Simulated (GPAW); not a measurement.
# CaC2 (I4/mmm) in GPAW: phonons with PBE

Aim: the phonons of CaC2 with PBE.

All numbers are computed with GPAW 26.7.0; they aren't measurements. Logs are shortened: lines on timing, memory, paths and dates and some standing lists are left out, and cuts for length are marked. The log counts tension as positive stress, the text compression.

**1. The crystal as given**

It takes space group I4/mmm (No. 139, tetragonal). Conventional cell: a = 3.869 Å, b = 3.869 Å, c = 6.404 Å, α = 90.00°, β = 90.00°, γ = 90.00°. Around Ca (site symmetry 4/mmm) lie 10 C at 2.58 to 2.81 Å. Around C (site symmetry 4mm) lie 1 C at 1.25 Å.

The cell comes from a database or a generator and needn't be the stable form of this composition.

**2. Phonons, PBE**

run.py

```python
import json
import numpy as np
from ase import Atoms
from ase.constraints import FixSymmetry
from ase.filters import FrechetCellFilter
from ase.io import read, write
from ase.optimize import BFGS
from phonopy import Phonopy
from phonopy.structure.atoms import PhonopyAtoms
from gpaw import GPAW, PW

atoms = read('POSCAR')

calc = GPAW(mode=PW(800),
            xc='PBE',
            kpts={'size': (7, 7, 7), 'gamma': True},
            occupations={'name': 'fermi-dirac', 'width': 0.05},
            nbands=19,
            convergence={'density': 1e-06, 'eigenstates': 1e-09},
            maxiter=150,
            txt='gpaw.txt')
atoms.calc = calc
atoms.set_constraint(FixSymmetry(atoms))
BFGS(FrechetCellFilter(atoms), trajectory='relax.traj', logfile='-').run(fmax=0.005, steps=40)
atoms.set_constraint()
energy = atoms.get_potential_energy()
forces = atoms.get_forces()
stress = atoms.get_stress()
calc.write('gs.gpw')
write('result.traj', atoms)
print('Cell:', atoms.cell.cellpar().round(4))
print(atoms.get_scaled_positions().round(5))

def force_constants(scale):
    unit = PhonopyAtoms(symbols=atoms.get_chemical_symbols(), cell=atoms.cell[:] * scale**(1 / 3),
                        scaled_positions=atoms.get_scaled_positions())
    ph = Phonopy(unit, supercell_matrix=np.diag([1, 1, 1]), primitive_matrix=np.eye(3), symprec=1e-4)
    ph.generate_displacements(distance=0.01)
    forces = []
    for i, sc in enumerate(ph.supercells_with_displacements):
        a = Atoms(sc.symbols, cell=sc.cell, scaled_positions=sc.scaled_positions, pbc=True)
        c = GPAW(mode=PW(680),
                 xc='PBE',
                 kpts={'size': (7, 7, 7), 'gamma': True},
                 occupations={'name': 'fermi-dirac', 'width': 0.05},
                 nbands=19,
                 convergence={'density': 1e-06, 'eigenstates': 1e-09},
                 maxiter=150,
                 txt=f'disp-{scale:.3f}-{i:02d}.txt')
        a.calc = c
        f = a.get_forces()
        forces.append(f - f.mean(axis=0))
        print(f'displacement {i}: drift', f.mean(axis=0).round(5), flush=True)
    ph.forces = forces
    ph.produce_force_constants()
    ph.symmetrize_force_constants()
    return ph

qpoints = [[0.0, 0.0, 0.0]]
results = {}
for scale in [1.0]:
    ph = force_constants(scale)
    ph.run_qpoints(qpoints)
    nu = ph.qpoints.frequencies * 33.35641  # THz to cm^-1
    results[f'{scale:.3f}'] = nu.tolist()
    for qp, f in zip(qpoints, nu):
        print(scale, np.round(qp, 4), f.round(2))
json.dump(results, open('phonons.json', 'w'))
```

POSCAR

```
CaC2
1.0
   -1.9342985994      1.9342985994      3.2021112425
    1.9342985994     -1.9342985994      3.2021112425
    1.9342985994      1.9342985994     -3.2021112425
Ca C
1 2
Direct
    0.0000000000      0.0000000000      0.0000000000
    0.4021072800      0.4021072800      0.0000000000
    0.5978927200      0.5978927200      0.0000000000
```

Potentials or basis: GPAW PAW data sets (gpaw-data 1.2.1), pw.

Launch:

```sh
$ OMP_NUM_THREADS=1 python run.py
```

gpaw.txt:

```text
__  _  _
 | _ |_)|_||  |
 |__||  | ||/\| - 26.7.0

Input parameters:
  mode=PW(ecut=800.0),
  convergence={'density': 1e-06, 'eigenstates': 1e-09},
  kpts=MonkhorstPack(size=(7, 7, 7), gamma=True),
  maxiter=150,
  nbands=19,
  occupations=Occupations(name='fermi-dirac', width=0.05),
  xc=XC(name='PBE')

Diagonalizing LCAO Hamiltonian
Converting LCAO to pw mode

       C
       C

       Ca

Atoms  # Å, Bohr magnetons
|   | symbol |        x |        y |        z |    initial magnetic moments |
|---|--------|----------|----------|----------|-----------------------------|
| 0 |     Ca | 0.000000 | 0.000000 | 0.000000 | ( 0.0000,  0.0000,  0.0000) |
| 1 |      C | 0.000000 | 0.000000 | 2.575184 | ( 0.0000,  0.0000,  0.0000) |
| 2 |      C | 0.000000 | 0.000000 | 3.829038 | ( 0.0000,  0.0000,  0.0000) |

Unit cell  # Å
| periodic |         x |         y |         z |  lengths |     angles |
|----------|-----------|-----------|-----------|----------|------------|
|      yes | -1.934299 |  1.934299 |  3.202111 | 4.211477 | 125.317110 |
|      yes |  1.934299 | -1.934299 |  3.202111 | 4.211477 | 125.317110 |
|      yes |  1.934299 |  1.934299 | -3.202111 | 4.211477 |  81.013448 |
[... 215 lines left out ...]
Stress tensor  # eV/Ang^3
|         x |         y |         z |
|-----------|-----------|-----------|
| -0.003976 | -0.000000 | -0.000000 |
| -0.000000 | -0.003976 |  0.000000 |
| -0.000000 |  0.000000 | -0.012589 |

Forces  # eV/Ang
|       x |       y |        z |
|---------|---------|----------|
| 0.00000 | 0.00000 | -0.00000 |  # Ca   0
| 0.00000 | 0.00000 | -0.56146 |  # C    1
| 0.00000 | 0.00000 |  0.56146 |  # C    2

Interpolating wave functions to new cell

       C
       C

       Ca

Atoms  # Å, Bohr magnetons
|   | symbol |         x |         y |        z |    initial magnetic moments |
|---|--------|-----------|-----------|----------|-----------------------------|
| 0 |     Ca |  0.000000 |  0.000000 | 0.000000 | ( 0.0000,  0.0000,  0.0000) |
| 1 |      C | -0.000000 |  0.000000 | 2.569623 | ( 0.0000,  0.0000,  0.0000) |
| 2 |      C |  0.000000 | -0.000000 | 3.840735 | ( 0.0000,  0.0000,  0.0000) |

Unit cell  # Å
| periodic |         x |         y |         z |  lengths |     angles |
|----------|-----------|-----------|-----------|----------|------------|
|      yes | -1.934884 |  1.934884 |  3.205179 | 4.214347 | 125.339554 |
|      yes |  1.934884 | -1.934884 |  3.205179 | 4.214347 | 125.339554 |
|      yes |  1.934884 |  1.934884 | -3.205179 | 4.214347 |  80.976370 |
[... 213 lines left out ...]
Stress tensor  # eV/Ang^3
|         x |         y |         z |
|-----------|-----------|-----------|
| -0.004234 |  0.000000 | -0.000000 |
|  0.000000 | -0.004234 |  0.000000 |
| -0.000000 |  0.000000 |  0.019533 |

Forces  # eV/Ang
|        x |       y |        z |
|----------|---------|----------|
| -0.00000 | 0.00000 | -0.00000 |  # Ca   0
|  0.00000 | 0.00000 |  0.73640 |  # C    1
|  0.00000 | 0.00000 | -0.73640 |  # C    2

Interpolating wave functions to new cell

       C
       C

       Ca

Atoms  # Å, Bohr magnetons
|   | symbol |        x |         y |        z |    initial magnetic moments |
|---|--------|----------|-----------|----------|-----------------------------|
| 0 |     Ca | 0.000000 |  0.000000 | 0.000000 | ( 0.0000,  0.0000,  0.0000) |
| 1 |      C | 0.000000 |  0.000000 | 2.572468 | ( 0.0000,  0.0000,  0.0000) |
| 2 |      C | 0.000000 | -0.000000 | 3.833824 | ( 0.0000,  0.0000,  0.0000) |

Unit cell  # Å
| periodic |         x |         y |         z |  lengths |     angles |
|----------|-----------|-----------|-----------|----------|------------|
|      yes | -1.935163 |  1.935163 |  3.203146 | 4.213058 | 125.312873 |
|      yes |  1.935163 | -1.935163 |  3.203146 | 4.213058 | 125.312873 |
|      yes |  1.935163 |  1.935163 | -3.203146 | 4.213058 |  81.020448 |
[... 213 lines left out ...]
Stress tensor  # eV/Ang^3
|         x |         y |         z |
|-----------|-----------|-----------|
| -0.003851 |  0.000000 |  0.000000 |
|  0.000000 | -0.003851 | -0.000000 |
|  0.000000 | -0.000000 |  0.001655 |

Forces  # eV/Ang
|        x |        y |        z |
|----------|----------|----------|
|  0.00000 | -0.00000 | -0.00000 |  # Ca   0
|  0.00000 | -0.00000 |  0.01918 |  # C    1
| -0.00000 | -0.00000 | -0.01918 |  # C    2

Interpolating wave functions to new cell

       C
       C

       Ca

Atoms  # Å, Bohr magnetons
|   | symbol |        x |         y |        z |    initial magnetic moments |
|---|--------|----------|-----------|----------|-----------------------------|
| 0 |     Ca | 0.000000 |  0.000000 | 0.000000 | ( 0.0000,  0.0000,  0.0000) |
| 1 |      C | 0.000000 |  0.000000 | 2.572304 | ( 0.0000,  0.0000,  0.0000) |
| 2 |      C | 0.000000 | -0.000000 | 3.833285 | ( 0.0000,  0.0000,  0.0000) |

Unit cell  # Å
| periodic |         x |         y |         z |  lengths |     angles |
|----------|-----------|-----------|-----------|----------|------------|
|      yes | -1.935757 |  1.935757 |  3.202794 | 4.213337 | 125.298596 |
|      yes |  1.935757 | -1.935757 |  3.202794 | 4.213337 | 125.298596 |
|      yes |  1.935757 |  1.935757 | -3.202794 | 4.213337 |  81.044039 |
[... 212 lines left out ...]
Stress tensor  # eV/Ang^3
|         x |         y |         z |
|-----------|-----------|-----------|
| -0.003605 |  0.000000 |  0.000000 |
|  0.000000 | -0.003605 | -0.000000 |
|  0.000000 | -0.000000 |  0.000899 |

Forces  # eV/Ang
|        x |       y |        z |
|----------|---------|----------|
|  0.00000 | 0.00000 |  0.00000 |  # Ca   0
|  0.00000 | 0.00000 | -0.00947 |  # C    1
| -0.00000 | 0.00000 |  0.00947 |  # C    2

Interpolating wave functions to new cell

       C
       C

       Ca

Atoms  # Å, Bohr magnetons
|   | symbol |        x |         y |        z |    initial magnetic moments |
|---|--------|----------|-----------|----------|-----------------------------|
| 0 |     Ca | 0.000000 |  0.000000 | 0.000000 | ( 0.0000,  0.0000,  0.0000) |
| 1 |      C | 0.000000 |  0.000000 | 2.569806 | ( 0.0000,  0.0000,  0.0000) |
| 2 |      C | 0.000000 | -0.000000 | 3.829552 | ( 0.0000,  0.0000,  0.0000) |

Unit cell  # Å
| periodic |         x |         y |         z |  lengths |     angles |
|----------|-----------|-----------|-----------|----------|------------|
|      yes | -1.941809 |  1.941809 |  3.199679 | 4.216538 | 125.158389 |
|      yes |  1.941809 | -1.941809 |  3.199679 | 4.216538 | 125.158389 |
|      yes |  1.941809 |  1.941809 | -3.199679 | 4.216538 |  81.275851 |
[... 152 lines left out ...]
SCF iterations
|iter     | |      energy | eigst |  dens |
|---------|-|-------------|-------|-------|
|iter:   1| |  -20.441817 | -2.14 |       |
|iter:   2| |  -20.441413 | -4.69 | -2.26 |
|iter:   3| |  -20.439327c| -3.79 | -2.29 |
|iter:   4| |  -20.439322c| -5.54 | -3.10 |
|iter:   5| |  -20.439325c| -6.54 | -3.50 |
|iter:   6| |  -20.439326c| -7.31 | -3.99 |
|iter:   7| |  -20.439326c| -8.71 | -4.76 |
|iter:   8| |  -20.439326c| -9.12c| -5.39 |
|iter:   9| |  -20.439326c| -9.85c| -6.20c|

Converged in 9 steps
Energy contributions relative to reference atoms: (reference = -20566.125463)

Energy contributions:
  Kinetic:          18.603269
  Coulomb:         -17.375421
  Zero:             -0.512486
  External:          0.000000
  Xc:              -21.154689
  Entropy:          -0.000000
  Spinorbit:         0.000000
  ----------------------------
  Free energy:     -20.439326
  Extrapolated:    -20.439326
[... 34 lines left out ...]
Stress tensor  # eV/Ang^3
|         x |         y |         z |
|-----------|-----------|-----------|
| -0.001223 | -0.000000 |  0.000000 |
| -0.000000 | -0.001223 | -0.000
[... cut ...]

    Using partial waves for Ca as LCAO basis

  C:
    name:    Carbon
    Z:       6.0
    valence: 4
    core:    2
    charge:  0.0  # [|e|]
    compensation charges:
      type: gauss
      rc: 0.20  # [Å]
      lmax: 2
    cutoffs:
      filter: 1.14  # [Å]
      core: 1.14  # [Å]
[... 107 lines left out ...]
Stress tensor  # eV/Ang^3
|         x |         y |         z |
|-----------|-----------|-----------|
| -0.000194 |  0.000000 | -0.000000 |
|  0.000000 | -0.000194 | -0.000000 |
| -0.000000 | -0.000000 | -0.001112 |

Forces  # eV/Ang
|        x |       y |        z |
|----------|---------|----------|
|  0.00000 | 0.00000 | -0.00000 |  # Ca   0
|  0.00000 | 0.00000 | -0.06061 |  # C    1
| -0.00000 | 0.00000 |  0.06061 |  # C    2

Interpolating wave functions to new cell

       C
       C

       Ca

Atoms  # Å, Bohr magnetons
|   | symbol |        x |         y |        z |    initial magnetic moments |
|---|--------|----------|-----------|----------|-----------------------------|
| 0 |     Ca | 0.000000 |  0.000000 | 0.000000 | ( 0.0000,  0.0000,  0.0000) |
| 1 |      C | 0.000000 |  0.000000 | 2.567564 | ( 0.0000,  0.0000,  0.0000) |
| 2 |      C | 0.000000 | -0.000000 | 3.828573 | ( 0.0000,  0.0000,  0.0000) |

Unit cell  # Å
| periodic |         x |         y |         z |  lengths |     angles |
|----------|-----------|-----------|-----------|----------|------------|
|      yes | -1.945385 |  1.945385 |  3.198068 | 4.218612 | 125.078170 |
|      yes |  1.945385 | -1.945385 |  3.198068 | 4.218612 | 125.078170 |
|      yes |  1.945385 |  1.945385 | -3.198068 | 4.218612 |  81.408598 |
[... 205 lines left out ...]
Gap: 1.439 eV
Transition (v -> c):
  (s=0, k=36, n=8, [0.43, 0.43, -0.43]) -> (s=0, k=15, n=9, [0.43, -0.43, 0.00])
Direct/indirect transitions are different
Direct gap: 2.478 eV
Transition at: (s=0, k=15, n=8, [0.43, -0.43, 0.00])

Stress tensor  # eV/Ang^3
|        x |        y |        z |
|----------|----------|----------|
| 0.000079 | 0.000000 | 0.000000 |
| 0.000000 | 0.000079 | 0.000000 |
| 0.000000 | 0.000000 | 0.000015 |

Forces  # eV/Ang
|        x |        y |        z |
|----------|----------|----------|
|  0.00000 | -0.00000 |  0.00000 |  # Ca   0
| -0.00000 | -0.00000 | -0.01011 |  # C    1
|  0.00000 | -0.00000 |  0.01011 |  # C    2

Interpolating wave functions to new cell

       C
       C

       Ca

Atoms  # Å, Bohr magnetons
|   | symbol |        x |         y |        z |    initial magnetic moments |
|---|--------|----------|-----------|----------|-----------------------------|
| 0 |     Ca | 0.000000 |  0.000000 | 0.000000 | ( 0.0000,  0.0000,  0.0000) |
| 1 |      C | 0.000000 |  0.000000 | 2.567487 | ( 0.0000,  0.0000,  0.0000) |
| 2 |      C | 0.000000 | -0.000000 | 3.828613 | ( 0.0000,  0.0000,  0.0000) |

Unit cell  # Å
| periodic |         x |         y |         z |  lengths |     angles |
|----------|-----------|-----------|-----------|----------|------------|
|      yes | -1.945317 |  1.945317 |  3.198050 | 4.218535 | 125.079185 |
|      yes |  1.945317 | -1.945317 |  3.198050 | 4.218535 | 125.079185 |
|      yes |  1.945317 |  1.945317 | -3.198050 | 4.218535 |  81.406917 |
[... 204 lines left out ...]
Gap: 1.438 eV
Transition (v -> c):
  (s=0, k=36, n=8, [0.43, 0.43, -0.43]) -> (s=0, k=15, n=9, [0.43, -0.43, 0.00])
Direct/indirect transitions are different
Direct gap: 2.477 eV
Transition at: (s=0, k=15, n=8, [0.43, -0.43, 0.00])

Stress tensor  # eV/Ang^3
|         x |         y |        z |
|-----------|-----------|----------|
|  0.000047 | -0.000000 | 0.000000 |
| -0.000000 |  0.000047 | 0.000000 |
|  0.000000 |  0.000000 | 0.000212 |

Forces  # eV/Ang
|        x |        y |        z |
|----------|----------|----------|
|  0.00000 | -0.00000 | -0.00000 |  # Ca   0
|  0.00000 |  0.00000 | -0.00100 |  # C    1
| -0.00000 |  0.00000 |  0.00100 |  # C    2

# Writing to gs.gpw (mode='')
```

Wall time 9.9 min (1 thread of Arm Neoverse V1, shared host); peak memory 0.44 GiB.

Results:

```
Free energy                                             : -20.4397 eV
Relaxed volume                                          : 16.14 Å³/atom
Relaxed cell                                            : a = 4.219 Å, b = 4.219 Å, c = 4.219 Å, α = 125.08°, β = 125.08°, γ = 81.41°
Space group after relaxing (to 0.05 Å)                  : I4/mmm (No. 139)
Pressure after relaxing                                 : 0.0 GPa
Band gap on the k mesh                                  : 1.44 eV, indirect (least direct gap 2.48 eV)
Highest phonon frequency at Γ, LO-TO splitting left out : 1860 cm⁻¹
```

Final structure:
```xyz
3
Lattice="-1.9453 1.9453 3.1981 1.9453 -1.9453 3.1981 1.9453 1.9453 -3.1981" Properties=species:S:1:pos:R:3 pbc="T T T"
Ca    0.0000    0.0000    0.0000
C     0.0000    0.0000    2.5675
C     0.0000    0.0000    3.8286
```

Levels at points of the mesh, in eV from the valence-band top:
| k point | band 5 | band 6 | band 7 | band 8 | band 9 | band 10 | band 11 | band 12 | band 13 | band 14 |
| --- | --- | --- | --- | --- | --- | --- | --- | --- | --- | --- |
| (0.00, 0.00, 0.00) | -12.78 | -2.60 | -2.29 | -0.89 | -0.89 | 3.24 | 3.24 | 4.45 | 5.18 | 5.87 |

Phonon frequencies in cm⁻¹ (negative: imaginary):
| q point | frequencies |
| --- | --- |
| (0.000, 0.000, 0.000) | 0 0 0 215 215 296 296 303 1860 |

Caveat: the cutoff is short for stress and forces, so pressures can be off by a GPa or more; the LO-TO splitting is left out; an odd mesh through Γ misses points on the zone boundary, where band edges often lie.
